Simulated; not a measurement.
## VOF3: V-51 NMR of the central transition

Cell: a Materials Project structure (computed, not necessarily an observed phase), atoms as given.

Space group Pna2_1 (No. 33); a = 10.0717, b = 5.6502, c = 4.9142 Å.

| site | Wyckoff | site symmetry | x | y | z |
| --- | --- | --- | --- | --- | --- |
| V | 4a | 1 | 0.2598 | 0.1148 | 0.4687 |
| O | 4a | 1 | 0.8156 | 0.1877 | 0.2609 |
| F9 | 4a | 1 | 0.0994 | 0.5550 | 0.1752 |
| F11 | 4a | 1 | 0.3106 | 0.8252 | 0.2453 |
| F13 | 4a | 1 | 0.0972 | 0.0583 | 0.3469 |

One atom of each set is listed.

All values are calculated (DFT, r2SCAN, plane waves and PAW, scalar-relativistic, 500 eV cutoff, Γ-centred 3×4×5 k-points, Fermi–Dirac smearing 0.02 eV), not measured.

V-51 has I = 7/2 and Q = -52.00 mb (Pyykkö 2018); at 7.05 T its Larmor frequency is ν₀ = 79.1 MHz. Only the quadrupole interaction is simulated: positions count from each site's isotropic chemical shift, and J coupling is left out, as are shift anisotropy and dipolar coupling, which fast spinning averages.

(1) What does the V-51 spectrum (fast magic-angle spinning) show for each site?

Answers

(1) 

```tsv
site	first shell	C_Q (MHz)	η	P_Q (MHz)	δ_QIS (ppm)	breadth (kHz)
V	1 O at 1.61 Å, 4 F at 1.77–2.04 Å	-13.4	0.48	13.9	-78.6	14.4
```

δ_QIS = −(ν_Q²/30ν₀²)[I(I+1) − 3/4](1 + η²/3) × 10⁶ ppm with ν_Q = 3|C_Q|/[2I(2I−1)]; it falls as 1/B₀² in ppm, and the breadth as 1/B₀ in kHz.

The broadest static pattern spans 43 kHz. The table holds for spinning faster than that; slower spinning leaves sidebands.

At this cell the r2SCAN pressure is -8 GPa, so with r2SCAN the cell would shrink if it were relaxed. The entry's cell may itself be off. The largest force is 1.9 eV/Å, so the atoms aren't at the calculated equilibrium and relaxing them would move these values.

The run behind this (20 atoms in its input) took 2.6 min of wall time on one thread of Arm Neoverse V2. Launch command: `dft run input.yaml --threads 1 --pin off --max-ram 2560MiB --backend cpu --events-out ev --progress --plain --runs-dir out`. The host was shared with other jobs. The program was a development build.
